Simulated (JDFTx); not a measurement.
# BeCo (Pm-3m) in JDFTx: equation of state

Aim: energy against volume of BeCo in PBE, for its equilibrium volume and stiffness.

Everything below comes from runs of JDFTx 1.7.0 (patched build). Logs are shortened: lines on timing, memory, paths and dates and some standing lists are left out, and cuts for length are marked. The log counts tension as positive stress, the text compression.

## (1) The structure

It takes space group Pm-3m (No. 221, cubic). Conventional cell: a = 2.606 Å, b = 2.606 Å, c = 2.606 Å, α = 90.00°, β = 90.00°, γ = 90.00°. Co (site symmetry m-3m) has 8 Be at 2.26 Å as nearest neighbours. Around Be (site symmetry m-3m) lie 8 Co at 2.26 Å.

## (2) Equation of state, PBE, collinear spin, ferromagnetic start, 8.32 Å³/atom (volume scaled by 0.94)

The input, BeCo.in:

```
lattice \
    4.8240954952     0.0000000000     0.0000000000 \
    0.0000000000     4.8240954952     0.0000000000 \
    0.0000000000     0.0000000000     4.8240954952
coords-type Lattice
ion Co     0.5000000000     0.5000000000     0.5000000000 1
ion Be     0.0000000000     0.0000000000     0.0000000000 1

ion-species pseudo/Co.upf
ion-species pseudo/Be.upf
elec-cutoff 48 384
elec-ex-corr gga-PBE
kpoint-folding 10 10 10
elec-smearing Fermi 0.0018374661
elec-n-bands 18
spintype z-spin
initial-magnetic-moments Co 2
elec-initial-magnetization 2 no
electronic-SCF nIterations 100 energyDiffThreshold 1e-09
electronic-minimize nIterations 30 energyDiffThreshold 1e-7
forces-output-coords Cartesian

dump-name run.$VAR
dump End Ecomponents EigStats BandEigs Kpoints Forces Stress
```

Potentials or basis: PseudoDojo-SR-PBE-0.5-standard.

Run with:

```console
$ jdftx -c 1 -i BeCo.in -o BeCo.out
```

What it wrote:

```text
*************** JDFTx 1.7.0 (patched build) ***************

Input parsed successfully to the following command list (including defaults):
[... the input with its defaults ...]

---------- Setting up symmetries ----------

Found 48 point-group symmetries of the bravais lattice
Found 48 space-group symmetries with basis
Applied RMS atom displacement 0 bohrs to make symmetries exact.

---------- Initializing the Grid ----------
R =
[       4.8241            0            0  ]
[            0       4.8241            0  ]
[            0            0       4.8241  ]
unit cell volume = 112.266
G =
[    1.30246          0          0  ]
[          0    1.30246          0  ]
[          0          0    1.30246  ]
Minimum fftbox size, Smin = [  44  44  44  ]
Chosen fftbox size, S = [  48  48  48  ]

---------- Initializing tighter grid for wavefunction operations ----------
R =
[       4.8241            0            0  ]
[            0       4.8241            0  ]
[            0            0       4.8241  ]
unit cell volume = 112.266
G =
[    1.30246          0          0  ]
[          0    1.30246          0  ]
[          0          0    1.30246  ]
Minimum fftbox size, Smin = [  32  32  32  ]
Chosen fftbox size, S = [  32  32  32  ]

---------- Exchange Correlation functional ----------
Initalized PBE GGA exchange.
Initalized PBE GGA correlation.

---------- Setting up pseudopotentials ----------
Width of ionic core gaussian charges (only for fluid interactions / plotting) set to 0

Reading pseudopotential file 'pseudo/Co.upf':
  'Co' pseudopotential, 'PBE' functional
  Generated using ONCVPSP code by D. R. Hamann
  17 valence electrons, 4 orbitals, 6 projectors, 1001 radial grid points, with lMax = 2
    3S    l: 0   occupation:  2.0   eigenvalue: -3.763303
    3P    l: 1   occupation:  6.0   eigenvalue: -2.412101
    3D    l: 2   occupation:  7.0   eigenvalue: -0.301498
    4S    l: 0   occupation:  2.0   eigenvalue: -0.201022
  Core radius for overlap checks: 1.60 bohrs.

Reading pseudopotential file 'pseudo/Be.upf':
  'Be' pseudopotential, 'PBE' functional
  Generated using ONCVPSP code by D. R. Hamann
  4 valence electrons, 2 orbitals, 4 projectors, 1001 radial grid points, with lMax = 1
    1S    l: 0   occupation:  2.0   eigenvalue: -3.903257
    2S    l: 0   occupation:  2.0   eigenvalue: -0.206153
  Core radius for overlap checks: 1.30 bohrs.

Initialized 2 species with 2 total atoms.

Folded 1 k-points by 10x10x10 to 1000 k-points.

---------- Setting up k-points, bands, fillings ----------
Reduced to 56 k-points under symmetry.
Computing the number of bands and number of electrons
Calculating initial fillings.
nElectrons:  21.000000   nBands: 18   nStates: 112

----- Setting up reduced wavefunction bases (one per k-point) -----
average nbasis = 1783.623 , ideal nbasis = 1783.214

---------- Setting up ewald sum ----------
Optimum gaussian width for ewald sums = 1.714566 bohr.
Real space sum over 1331 unit cells with max indices [  5  5  5  ]
Reciprocal space sum over 2197 terms with max indices [  6  6  6  ]

---------- Allocating electronic variables ----------
Initializing wave functions:  linear combination of atomic orbitals
Note: number of bands (18) exceeds available atomic orbitals (12)
Co (M=2) pseudo-atom majority spin occupations:   s ( 1 0.5 )  p ( 3 )  d ( 5 )
Co (M=2) pseudo-atom minority spin occupations:   s ( 1 0 )  p ( 3 )  d ( 3.5 )
Be pseudo-atom occupations:   s ( 2 2 )
	FillingsUpdate:  mu: +1.345344123  nElectrons: 21.000000  magneticMoment: [ Abs: 0.07793  Tot: +0.07786 ]
LCAOMinimize: Iter:   0  F: -152.8734121548728240  |grad|_K:  8.202e-03  alpha:  1.000e+00
	FillingsUpdate:  mu: +1.332429806  nElectrons: 21.000000  magneticMoment: [ Abs: 0.06957  Tot: +0.06954 ]
LCAOMinimize: Iter:   1  F: -153.2076587987001517  |grad|_K:  8.835e-03  alpha:  1.186e-01  linmin: -1.218e-01  cgtest:  8.006e-01
LCAOMinimize: 	Wrong curvature in test step, increasing alphaT to 3.558997e-01.
[... 28 lines of inner loops ...]
LCAOMinimize: Iter:  12  F: -156.3793900077008630  |grad|_K:  3.127e-06  alpha:  6.144e-01  linmin: -4.428e-04  cgtest:  1.876e-02
	FillingsUpdate:  mu: +0.628446036  nElectrons: 21.000000  magneticMoment: [ Abs: 0.48525  Tot: +0.44209 ]
LCAOMinimize: Iter:  13  F: -156.3793902306642281  |grad|_K:  4.066e-06  alpha:  1.252e+00  linmin:  1.321e-04  cgtest: -3.602e-03
LCAOMinimize: Converged (|Delta F|<1.000000e-06 for 2 iters).

-------- Electronic minimization -----------
Will mix electronic density at each iteration.
	FillingsUpdate:  mu: +0.628446036  nElectrons: 21.000000  magneticMoment: [ Abs: 0.48525  Tot: +0.44209 ]
	FillingsUpdate:  mu: +0.623925334  nElectrons: 21.000000  magneticMoment: [ Abs: 0.48525  Tot: +0.44209 ]
SCF: Cycle:  0   F: -156.421346787712110   dF: -4.196e-02   |Residual|: 1.644e-01   |deigs|: 3.679e-01
	FillingsUpdate:  mu: +0.562328844  nElectrons: 21.000000  magneticMoment: [ Abs: 0.50833  Tot: +0.44349 ]
SCF: Cycle:  1   F: -156.411408578375045   dF: +9.938e-03   |Residual|: 2.093e-01   |deigs|: 5.359e-02
	FillingsUpdate:  mu: +0.593586816  nElectrons: 21.000000  magneticMoment: [ Abs: 0.47680  Tot: +0.40238 ]
SCF: Cycle:  2   F: -156.464425215198816   dF: -5.302e-02   |Residual|: 2.560e-02   |deigs|: 2.751e-02
	FillingsUpdate:  mu: +0.594774491  nElectrons: 21.000000  magneticMoment: [ Abs: 0.47255  Tot: +0.41986 ]
SCF: Cycle:  3   F: -156.464585031943841   dF: -1.598e-04   |Residual|: 7.585e-03   |deigs|: 5.142e-03
	FillingsUpdate:  mu: +0.594892010  nElectrons: 21.000000  magneticMoment: [ Abs: 0.47628  Tot: +0.42029 ]
SCF: Cycle:  4   F: -156.464590268085885   dF: -5.236e-06   |Residual|: 2.936e-03   |deigs|: 1.162e-03
	FillingsUpdate:  mu: +0.594968566  nElectrons: 21.000000  magneticMoment: [ Abs: 0.47678  Tot: +0.41618 ]
SCF: Cycle:  5   F: -156.464590836217326   dF: -5.681e-07   |Residual|: 1.224e-03   |deigs|: 9.891e-05
	FillingsUpdate:  mu: +0.594899915  nElectrons: 21.000000  magneticMoment: [ Abs: 0.47660  Tot: +0.41653 ]
SCF: Cycle:  6   F: -156.464591575423100   dF: -7.392e-07   |Residual|: 4.982e-04   |deigs|: 8.985e-05
	FillingsUpdate:  mu: +0.594863249  nElectrons: 21.000000  magneticMoment: [ Abs: 0.47648  Tot: +0.41692 ]
SCF: Cycle:  7   F: -156.464591719313916   dF: -1.439e-07   |Residual|: 1.961e-04   |deigs|: 3.589e-05
	FillingsUpdate:  mu: +0.594839511  nElectrons: 21.000000  magneticMoment: [ Abs: 0.47634  Tot: +0.41706 ]
SCF: Cycle:  8   F: -156.464591738752574   dF: -1.944e-08   |Residual|: 4.206e-05   |deigs|: 2.148e-05
	FillingsUpdate:  mu: +0.594842357  nElectrons: 21.000000  magneticMoment: [ Abs: 0.47632  Tot: +0.41699 ]
SCF: Cycle:  9   F: -156.464591741229071   dF: -2.476e-09   |Residual|: 1.797e-05   |deigs|: 7.617e-06
	FillingsUpdate:  mu: +0.594843802  nElectrons: 21.000000  magneticMoment: [ Abs: 0.47631  Tot: +0.41694 ]
SCF: Cycle: 10   F: -156.464591741777724   dF: -5.487e-10   |Residual|: 6.982e-06   |deigs|: 6.798e-06
	FillingsUpdate:  mu: +0.594843956  nElectrons: 21.000000  magneticMoment: [ Abs: 0.47629  Tot: +0.41691 ]
SCF: Cycle: 11   F: -156.464591741866457   dF: -8.873e-11   |Residual|: 3.044e-06   |deigs|: 7.658e-06
SCF: Converged (|Delta E|<1.000000e-09 for 2 iters).

Setting wave functions to eigenvectors of Hamiltonian

# Stress tensor in Cartesian coordinates [Eh/a0^3]:
[ -0.000372728            0            0  ]
[            0 -0.000372728            0  ]
[            0            0 -0.000372728  ]

# Ionic positions in lattice coordinates:
ion Co   0.500000000000000   0.500000000000000   0.500000000000000 1
ion Be   0.000000000000000   0.000000000000000   0.000000000000000 1

# Forces in Cartesian coordinates:
force Co  -0.000000000000000   0.000000000000000  -0.000000000000000 1
force Be   0.000000000000000  -0.000000000000000   0.000000000000000 1

# Energy components:
   Eewald =     -100.9970702419735034
       EH =       44.2442874316946586
     Eloc =     -128.6264371232888948
      Enl =      -27.6763652576569257
      Exc =      -30.5396298586565642
 Exc_core =       10.5472817837717106
       KE =       76.5838539646244953
-------------------------------------
     Etot =     -156.4640793014850146
       TS =        0.0005124403814354
-------------------------------------
        F =     -156.4645917418664567

IonicMinimize: Iter:   0  F: -156.464591741866457  |grad|_K:  0.000e+00
IonicMinimize: Converged (|grad|_K<1.000000e-04).

#--- Lowdin population analysis ---
# oxidation-state Co -0.212
# magnetic-moments Co +0.440
# oxidation-state Be +0.950
# magnetic-moments Be -0.004

Dumping 'run.eigStats' ...
	eMin: -3.027778 at state 56 ( [ +0.000000 +0.000000 +0.000000 ] spin -1 )
	HOMO: +0.594312 at state 53 ( [ +0.400000 +0.400000 +0.500000 ] spin 1 )
	mu  : +0.594844
	LUMO: +0.594956 at state 70 ( [ +0.000000 +0.200000 +0.500000 ] spin -1 )
	eMax: +1.724933 at state 56 ( [ +0.000000 +0.000000 +0.000000 ] spin -1 )
	HOMO-LUMO gap: +0.000644
	Optical gap  : +0.004534 at state 62 ( [ +0.000000 +0.100000 +0.100000 ] spin -1 )
Done!
```

Wall time 60 s (1 thread of Intel Xeon 6975P-C (Granite Rapids), shared host); peak memory 0.18 GiB.

Results:

```yaml
Free_energy: -4257.6184 eV
Pressure: 11.0 GPa
Band_gap_on_the_k_mesh: none (metal or under the smearing width)
Net_moment: 0.42 μB per cell
Absolute_moment: 0.48 μB per cell
Site_moments: Co +0.44; Be -0.00 μB
```

## (3) Equation of state, PBE, collinear spin, ferromagnetic start, 8.50 Å³/atom (volume scaled by 0.96)

BeCo.in, as its differences from that of step 2:

```diff
@@ -1,5 +1,5 @@
 lattice \
-    4.8240954952     0.0000000000     0.0000000000 \
-    0.0000000000     4.8240954952     0.0000000000 \
-    0.0000000000     0.0000000000     4.8240954952
+    4.8580691181     0.0000000000     0.0000000000 \
+    0.0000000000     4.8580691181     0.0000000000 \
+    0.0000000000     0.0000000000     4.8580691181
 coords-type Lattice
```

Potentials or basis: PseudoDojo-SR-PBE-0.5-standard.

Run with:

```console
$ jdftx -c 1 -i BeCo.in -o BeCo.out
```

It took 59 s on 1 thread of Intel Xeon 6975P-C (Granite Rapids), shared host; peak memory 0.18 GiB.

The run converged. Its results:

- Free energy: -4257.6373 eV
- Pressure: 6.1 GPa
- Band gap on the k mesh: none (metal or under the smearing width)
- Net moment: 0.44 μB per cell
- Absolute moment: 0.51 μB per cell
- Site moments: Co +0.47; Be -0.01 μB

## (4) Equation of state, PBE, collinear spin, ferromagnetic start, 8.67 Å³/atom (volume scaled by 0.98)

BeCo.in, as its differences from that of step 3:

```diff
@@ -1,5 +1,5 @@
 lattice \
-    4.8580691181     0.0000000000     0.0000000000 \
-    0.0000000000     4.8580691181     0.0000000000 \
-    0.0000000000     0.0000000000     4.8580691181
+    4.8915741018     0.0000000000     0.0000000000 \
+    0.0000000000     4.8915741018     0.0000000000 \
+    0.0000000000     0.0000000000     4.8915741018
 coords-type Lattice
```

Run with:

```console
$ jdftx -c 1 -i BeCo.in -o BeCo.out
```

Run time: 62 s. Hardware: 1 thread of Intel Xeon 6975P-C (Granite Rapids), shared host; peak memory 0.19 GiB.

It converged, with:

```
Free energy            : -4257.6460 eV
Pressure               : 1.7 GPa
Band gap on the k mesh : none (metal or under the smearing width)
Net moment             : 0.46 μB per cell
Absolute moment        : 0.53 μB per cell
Site moments           : Co +0.49; Be -0.01 μB
```

## (5) Equation of state, PBE, collinear spin, ferromagnetic start, 8.85 Å³/atom

BeCo.in, as its differences from that of step 4:

```diff
@@ -1,5 +1,5 @@
 lattice \
-    4.8915741018     0.0000000000     0.0000000000 \
-    0.0000000000     4.8915741018     0.0000000000 \
-    0.0000000000     0.0000000000     4.8915741018
+    4.9246262808     0.0000000000     0.0000000000 \
+    0.0000000000     4.9246262808     0.0000000000 \
+    0.0000000000     0.0000000000     4.9246262808
 coords-type Lattice
```

Run with:

```console
$ jdftx -c 1 -i BeCo.in -o BeCo.out
```

It took 63 s on 1 thread of Intel Xeon 6975P-C (Granite Rapids), shared host; peak memory 0.19 GiB.

It converged, with:

```yaml
Free_energy: -4257.6456 eV
Pressure: -2.2 GPa
Band_gap_on_the_k_mesh: none (metal or under the smearing width)
Net_moment: 0.48 μB per cell
Absolute_moment: 0.56 μB per cell
Site_moments: Co +0.52; Be -0.01 μB
```

## (6) Equation of state, PBE, collinear spin, ferromagnetic start, 9.03 Å³/atom (volume scaled by 1.02)

BeCo.in, as its differences from that of step 5:

```diff
@@ -1,5 +1,5 @@
 lattice \
-    4.9246262808     0.0000000000     0.0000000000 \
-    0.0000000000     4.9246262808     0.0000000000 \
-    0.0000000000     0.0000000000     4.9246262808
+    4.9572406503     0.0000000000     0.0000000000 \
+    0.0000000000     4.9572406503     0.0000000000 \
+    0.0000000000     0.0000000000     4.9572406503
 coords-type Lattice
```

Potentials or basis: PseudoDojo-SR-PBE-0.5-standard.

Run with:

```console
$ jdftx -c 1 -i BeCo.in -o BeCo.out
```

Run time: 64 s. Hardware: 1 thread of Intel Xeon 6975P-C (Granite Rapids), shared host; peak memory 0.19 GiB.

The run converged. Its results:

```yaml
Free_energy: -4257.6368 eV
Pressure: -5.7 GPa
Band_gap_on_the_k_mesh: none (metal or under the smearing width)
Net_moment: 0.50 μB per cell
Absolute_moment: 0.59 μB per cell
Site_moments: Co +0.54; Be -0.01 μB
```

## (7) Equation of state, PBE, collinear spin, ferromagnetic start, 9.20 Å³/atom (volume scaled by 1.04)

BeCo.in, as its differences from that of step 6:

```diff
@@ -1,5 +1,5 @@
 lattice \
-    4.9572406503     0.0000000000     0.0000000000 \
-    0.0000000000     4.9572406503     0.0000000000 \
-    0.0000000000     0.0000000000     4.9572406503
+    4.9894314268     0.0000000000     0.0000000000 \
+    0.0000000000     4.9894314268     0.0000000000 \
+    0.0000000000     0.0000000000     4.9894314268
 coords-type Lattice
```

Run with:

```console
$ jdftx -c 1 -i BeCo.in -o BeCo.out
```

Wall time 64 s (1 thread of Intel Xeon 6975P-C (Granite Rapids), shared host); peak memory 0.19 GiB.

The run converged. Its results:

```
Free energy            : -4257.6207 eV
Pressure               : -8.9 GPa
Band gap on the k mesh : none (metal or under the smearing width)
Net moment             : 0.52 μB per cell
Absolute moment        : 0.61 μB per cell
Site moments           : Co +0.56; Be -0.01 μB
```

## (8) Equation of state, PBE, collinear spin, ferromagnetic start, 9.38 Å³/atom (volume scaled by 1.06)

BeCo.in, as its differences from that of step 7:

```diff
@@ -1,5 +1,5 @@
 lattice \
-    4.9894314268     0.0000000000     0.0000000000 \
-    0.0000000000     4.9894314268     0.0000000000 \
-    0.0000000000     0.0000000000     4.9894314268
+    5.0212121015     0.0000000000     0.0000000000 \
+    0.0000000000     5.0212121015     0.0000000000 \
+    0.0000000000     0.0000000000     5.0212121015
 coords-type Lattice
```

Run with:

```console
$ jdftx -c 1 -i BeCo.in -o BeCo.out
```

It took 65 s on 1 thread of Intel Xeon 6975P-C (Granite Rapids), shared host; peak memory 0.2 GiB.

It converged, with:

* Free energy: -4257.5978 eV
* Pressure: -11.8 GPa
* Band gap on the k mesh: none (metal or under the smearing width)
* Net moment: 0.53 μB per cell
* Absolute moment: 0.64 μB per cell
* Site moments: Co +0.58; Be -0.01 μB

## (9) Equation of state, PBE, collinear spin, ferromagnetic start

Potentials or basis: PseudoDojo-SR-PBE-0.5-standard.

This step only gathers the single runs of the series.

Results:

```
Equilibrium volume                      : 8.75 Å³/atom
Bulk modulus                            : 196 GPa
Pressure derivative of the bulk modulus : 4.2
```

Energy against volume, from the lowest point:
| volume (Å³/atom) | energy (meV/atom) |
| --- | --- |
| 8.318 | 13.80 |
| 8.495 | 4.35 |
| 8.672 | 0.00 |
| 8.849 | 0.24 |
| 9.026 | 4.61 |
| 9.203 | 12.69 |
| 9.380 | 24.12 |
